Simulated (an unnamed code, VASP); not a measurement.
# NiO2 in VASP and in the unnamed code

Contents of INCAR:

```
SYSTEM = NiO2
PREC = Accurate ; ENCUT = 520
EDIFF = 1E-6 ; ISMEAR = 0
SIGMA = 0.05 ; LREAL = .False.
LASPH = .True. ; NELM = 150
ALGO = Normal ; ISIF = 2
LWAVE = .False. ; LCHARG = .False.
ISPIN = 2 ; MAGMOM = 1 -1 0 0 0 0
LORBIT = 11 ; LMAXMIX = 4
LDAU = .True. ; LDAUTYPE = 2
LDAUL = 2 -1 ; LDAUU = 6 0
LDAUJ = 0 0 ; LDAUPRINT = 1
GGA = PE
```

KPOINTS

```
Automatic mesh
0
Gamma
  4 7 4
  0 0 0
```

File POSCAR:

```
NiO2
1.0
    4.8753991200      0.0000000000      0.0000000000
    0.0000000000      2.8140994800      0.0000000000
   -1.6073197100      0.0000000000      4.5253091800
Ni O
2 4
Direct
    0.0000000000      0.0000000000      0.0000000000
    0.5000000000      0.5000000000      0.0000000000
    0.7380000000      0.0000000000      0.2310000000
    0.2380000000      0.5000000000      0.2310000000
    0.2620000000      0.0000000000      0.7690000000
    0.7620000000      0.5000000000      0.7690000000
```

File input.yaml:

```yaml
crystal:
  lattice:
    - [4.87539912, 0.0, 0.0]
    - [0.0, 2.81409948, 0.0]
    - [-1.60731971, 0.0, 4.52530918]
  atoms:
    - { symbol: Ni, position: [0.0, 0.0, 0.0], spin: 1.0 }
    - { symbol: Ni, position: [0.5, 0.5, 0.0], spin: -1.0 }
    - { symbol: O, position: [0.738, 0.0, 0.231] }
    - { symbol: O, position: [0.238, 0.5, 0.231] }
    - { symbol: O, position: [0.262, 0.0, 0.769] }
    - { symbol: O, position: [0.762, 0.5, 0.769] }
hamiltonian:
  xc: pbe
  pseudopotentials: { kind: paw }
  hubbard: { sites: [{ species: Ni, l: d, u_eff: 6.0 }] }
magnetization:
  spin_polarized: true
kpoints:
  mp_grid: { grid: [4, 7, 4] }
scf:
  occupations: { method: gaussian, width: 0.05 }
output:
  forces: true
  stress: true
  eigenvalues: true
```

Alike in both runs: task single point; functional PBE; k mesh 4 × 7 × 4; occupations gaussian, width 0.05 eV; collinear spin, antiferromagnetic start; Hubbard terms Ni d U = 6 eV.

```csv
,VASP,unnamed code
version,VASP 6.6.1,unnamed code
potentials or method,"VASP PAW PBE potentials, release 64 (Ni, O)",unnamed-code PAW
plane-wave cutoff (eV),520,420
valence electrons in the cell,44,60
```

VASP gave:

```
gap on the k mesh at the Fermi level (eV)                     : 0.97
least direct gap on the mesh (eV)                             : 1.36
pressure (GPa)                                                : -15.7
largest component of the traceless stress (GPa)               : 2.39
rms of the force components (eV/Å)                            : 0.944
net moment per atom (μB)                                      : 0.00
size of the moment on the site where the two differ most (μB) : 0.00
```

Task: Estimate the unnamed code's values.

Result: gap on the k mesh at the Fermi level (eV): 0.88; least direct gap on the mesh (eV): 1.19; pressure (GPa): -8.9; largest component of the traceless stress (GPa): 3.79; rms of the force components (eV/Å): 0.746; net moment per atom (μB): 0.00; size of the moment on the site where the two differ most (μB): 0.14.

Site moments also hang on the region over which each program counts them. The programs project onto different local orbitals, so the same U acts differently. Atom by atom the forces differ by 0.202 eV/Å (rms over components). The two sets of potentials don't hold the same shells in valence.

Caveats: forces of over 1 eV/Å show positions far from the minimum, so gaps and moduli don't describe the material at rest; an odd mesh through Γ misses points on the zone boundary, where band edges often lie (VASP); the magnetic or orbital state may not be the lowest (unnamed code); odd divisions of the mesh miss points on the zone boundary, where band edges often lie, so the gap on the mesh can be too wide (unnamed code); the pressure holds a Pulay correction of +0.9 GPa for the finite cutoff (unnamed code). The state reached can hang on the start; a lower one may exist.

Time and hardware:

|  | VASP | unnamed code |
| --- | --- | --- |
| wall time | not given | 8.8 s |
| run on | 1 core | 2 threads |
| processor | Intel Xeon Platinum 8488C (Sapphire Rapids) | Arm Neoverse V2 |
| launch command | `mpirun -np 1 vasp_std > vasp.out` | `dft run input.yaml --threads 2 --pin off --max-ram 5632MiB --backend cpu --events-out ev --progress --plain --runs-dir out` |

Each run was timed once on a host shared with other jobs, which can slow it. A time includes anything else that the run computed. The unnamed code was a development build.
